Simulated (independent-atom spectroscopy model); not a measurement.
# Photoelectron survey of Li₂SiO₃

Material: Li₂SiO₃, density 2.531 g/cm³ (from a cell in the Crystallography Open Database). Simulated survey. Each area is atoms × Dirac-Hartree-Slater cross section × dipole angular factor (unpolarised light) × TPP-2M mean free path, with flat transmission and tabulated elemental binding energies, so there are no chemical shifts. The TPP-2M gap parameter is set to 0, which shortens the paths if the solid is an insulator. At this photon energy non-dipole terms are ignored and TPP-2M is extrapolated. Listed are full shells bound by more than 14 eV, with kinetic energy above 150 eV and area above 1 % of the strongest (a doublet is listed only if both partners pass the cuts on binding and kinetic energy, and then whole if its stronger partner passes 1 %); Auger lines and the 2s levels of N, O and F are left out, and shallow levels are bands in real solids.

Conditions: photon energy 2984.3 eV, 54.7° between source and analyser.

```csv
binding energy (eV),assignment,relative intensity
99.2,Si 2p3/2,3.4
99.8,Si 2p1/2,1.8
149.7,Si 2s,11.8
532.0,O 1s,70.5
1839.0,Si 1s,100.0
```

No peak is listed for Li: its lines are not excited, lie outside the range or fall under the cut.
